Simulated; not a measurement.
The calculation used DFT PBE, scalar-relativistic, plane waves, PAW. Settings: cutoff 420 eV, Γ-centred meshes spaced at most about 0.3 Å⁻¹ (2π included), Gaussian smearing. No spin polarisation.

All energies are static (0 K, no zero-point motion).

Task: Order these relaxed structures of SnCl2 by energy, lowest first, with the energy over the lowest of them.
A.

```xyz
12
Lattice="8.1367 0.0000 0.0000 0.0000 4.3038 0.0000 0.0000 0.0000 10.5076" Properties=species:S:1:pos:R:3 pbc="T T T"
Sn    6.2838    3.2278    5.7165
Sn    1.8529    1.0759    4.7911
Sn    5.9213    1.0759    0.4627
Sn    2.2154    3.2278   10.0449
Cl    4.1280    1.0759    9.0629
Cl    1.1805    1.0759    0.9329
Cl    0.0597    1.0759    6.6985
Cl    4.0087    3.2278    1.4447
Cl    6.9563    3.2278    9.5748
Cl    2.8879    3.2278    6.1867
Cl    5.2488    1.0759    4.3210
Cl    8.0770    3.2278    3.8091
```

B.

```xyz
3
Lattice="2.1535 1.2433 6.4730 -2.1535 1.2433 6.4730 0.0000 -2.4867 6.4730" Properties=species:S:1:pos:R:3 pbc="T T T"
Sn    0.0000    0.0000    0.0000
Cl    0.0000    0.0000   14.4245
Cl    0.0000    0.0000    4.9946
```

C.

```xyz
6
Lattice="-2.5456 2.5456 8.0162 2.5456 -2.5456 8.0162 2.5456 2.5456 -8.0162" Properties=species:S:1:pos:R:3 pbc="T T T"
Sn    0.0000    0.0000    4.7120
Sn    0.0000    0.0000   11.3205
Cl    0.0000    2.5456    5.7957
Cl    2.5456    0.0000    5.7957
Cl    0.0000    2.5456    2.2205
Cl    2.5456    0.0000    2.2205
```

Result: A (0 meV/atom), B (26 meV/atom), C (157 meV/atom). Forms: A Pnma; B cadmium chloride type, R-3m; C I4/mmm. Counting Cl atoms around Sn (those within 1.25 times the shortest such distance or 1.15 times the sum of covalent radii, 1.27 where that leaves under three; a plus sign parts nearer from farther groups; the shortest distance is added where it exceeds 1.18 times the sum of covalent radii): A has Sn 3+2; B has Sn 6 from 2.9 Å; C has Sn 4. Origin: A, reached from a Materials Project cell, among other starts; B and C, invented.

Weakly bound directions are ill-defined at this level, which has no dispersion term (Pnma, R-3m, I4/mmm), and this can change margins and order among such cells. Cells relaxed within their symmetry can be saddle points. Some structure types and database cells were kept out of the candidates from the start, so a known form may be missing.
